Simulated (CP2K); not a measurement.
**MnO under changes of volume**

One of the cells (10.999 Å³/atom); the others are scaled copies at fixed shape and fractional positions:

```
Mn O
1.0
     3.14508    0.00000    0.00000
     1.57254    2.72372    0.00000
     1.57254    0.90791    2.56795
Mn O
1 1
Direct
  0.00000 0.00000 0.00000
  0.50000 0.50000 0.50000
```

The cell is a database's computed one.

- Program: CP2K 2026.2
- Functional: PBE
- Potentials or basis: GTH_POTENTIALS Mn GTH-PBE-q15; POTENTIAL_UZH O GTH-PBE-q6; TZVP-MOLOPT-SR-GTH, TZVP-MOLOPT-PBE-GTH basis
- Density cutoff: 8163 eV
- k mesh: 10 × 10 × 10
- Occupations: fermi-dirac, width 0.05 eV
- Spin: collinear spin, ferromagnetic start
- Starting moments: [4.0, 0.0] μB

```csv
volume (Å³/atom),energy over the lowest point (meV/atom),pressure (GPa),moment (μB per cell)
10.339,?,?,?
10.559,14.34,7.8,4.80
10.779,5.89,4.5,4.82
10.999,1.44,2.0,4.86
11.219,0.00,-0.2,4.91
11.439,1.59,-2.4,4.93
11.659,6.33,-4.5,4.96
```

Question: What does the run at 10.339 Å³/atom give?

Answer: Energy over the lowest point 28.08 meV/atom; pressure 11.3 GPa; moment 4.76 μB per cell.

Worked out: A Birch-Murnaghan fit of order 3 (a polynomial in V^(-2/3)) to the other rows has its minimum at 11.20 Å³/atom with B0 = V·E''(V) = 115 GPa and B' = 2.8. It gives 26.46 meV/atom at 10.339 Å³/atom, against the run's 28.08, and -dE/dV = 10.3 GPa, against 11.3. A parabola through the other rows of the moment, of slope 0.17 μB per Å³/atom there, extrapolates to 4.76 μB, against the run's 4.76.

Energies are extrapolated to zero smearing.

Caveats: the basis of atomic orbitals isn't converged, which shifts pressures, moduli and gaps; a cell with one magnetic atom can't hold antiferromagnetic order, which such compounds often take.

Time and hardware: 7 timed runs behind this (PBE single point; inputs of 2 atoms) took 74 s to 2.2 min of wall time each (median 94 s), on 2 threads of Arm Neoverse V2. Launch command: `OMP_NUM_THREADS=2 cp2k.psmp -i mno_eos.inp -o mno_eos.out`. The hosts were shared with other jobs.
